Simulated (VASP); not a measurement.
A run of VASP 6.6.1 is set up as follows.

File INCAR:

```
SYSTEM = Ni3Ge
  PREC = Accurate
  ENCUT = 520
  EDIFF = 1E-6
  ISMEAR = 0
  SIGMA = 0.1
  LREAL = .FALSE.
  LASPH = .TRUE.
  NELM = 100
  ALGO = Fast
  ISIF = 2
  LWAVE = .FALSE.
  LCHARG = .FALSE.
  GGA = PE
  NBANDS = 30
```

KPOINTS

```
regular mesh
0
G
  6 6 6
  0 0 0
```

Contents of POSCAR:

```
Ni3Ge
1.0
    3.5767474736      0.0000000000      0.0000000000
    0.0000000000      3.5767474736      0.0000000000
    0.0000000000      0.0000000000      3.5767474736
Ni Ge
3 1
Direct
    0.5000000000      0.0000000000      0.5000000000
    0.0000000000      0.5000000000      0.5000000000
    0.5000000000      0.5000000000      0.0000000000
    0.0000000000      0.0000000000      0.0000000000
```

Potentials or basis: VASP PAW PBE potentials, release 64 (Ni, Ge_d).

Run with:

```bash
$ cat potpaw_PBE.64/Ni/POTCAR potpaw_PBE.64/Ge_d/POTCAR > POTCAR
$ mpirun -np 1 vasp_std > vasp.out
```

(1) Predict the band gap on the k mesh.

(2) Estimate the pressure.

Results:

(1) none (metal or under the smearing width).

(2) 0.4 GPa.

Run time: the PBE single point behind this (4 atoms in its input) took 21 s (wall time) on one MPI rank of AMD EPYC 9R14 (Zen 4). The host was shared with other jobs, which can slow a run.
